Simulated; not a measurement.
MnPd:

```
Pd Mn
1.0
     2.87700    0.00000    0.00000
     0.00000    2.87700    0.00000
     0.00000    0.00000    3.58500
Pd Mn
1 1
Direct
  0.50000 0.50000 0.50000
  0.00000 0.00000 0.00000
```

| Item | Value |
| --- | --- |
| Program | unnamed code |
| Task | relaxation of cell and atoms |
| Functional | BLYP |
| Dispersion | D4 |
| Potentials or basis | built-in PAW |
| Cutoff | 420 eV (not typed: the program's choice for these potentials) |
| k mesh | 9 × 9 × 8 |
| Occupations | fermi-dirac, width 0.05 eV |
| Spin | collinear spin, ferromagnetic start |
| Starting moments | [0.0, 4.0] μB |

At the start: volume 14.84 Å³/atom.

How do energy, volume and symmetry change on relaxing?

It ends after 6 steps and the volume is 15.14 Å³/atom (+2.1 %); space group P4/mmm (No. 123, to 0.05 Å); moment 4.42 μB per cell.

Step by step:
```csv
step,energy change (eV),largest force (eV/Å),volume (Å³)
1,0.0000,0.0000,29.67
2,-0.0235,0.0000,30.41
3,-0.0301,0.0000,30.38
4,-0.0304,0.0000,30.30
5,-0.0304,0.0000,30.29
6,-0.0307,0.0000,30.29
```

Final structure:
```cif
data_structure
_symmetry_space_group_name_H-M 'P 1'
_symmetry_Int_Tables_number 1
_cell_length_a 2.9852
_cell_length_b 2.9852
_cell_length_c 3.3987
_cell_angle_alpha 90.000
_cell_angle_beta 90.000
_cell_angle_gamma 90.000
_cell_volume 30.29
loop_
_atom_site_label
_atom_site_type_symbol
_atom_site_fract_x
_atom_site_fract_y
_atom_site_fract_z
_atom_site_occupancy
Pd1 Pd 0.50000 0.50000 0.50000 1
Mn1 Mn 0.00000 0.00000 0.00000 1
```

Caveat: the plane-wave basis is chosen anew once the cell has moved, so the energies of steps on either side of that aren't comparable; the PAW data sets come from PBE, with cores solved anew for the run's functional, which leaves a small shift of forces and pressure.

The BLYP+D4 cell relaxation behind this (2 atoms in its input) needed 6.4 s (wall time) on 2 threads of AMD EPYC 9R45 (Zen 5), with a peak memory of 0.47 GiB. Launch command: `dft run input.yaml --threads 2 --pin off --max-ram 5632MiB --backend cpu --events-out ev --progress --plain --runs-dir out`. The host was shared, and the program was a development build.
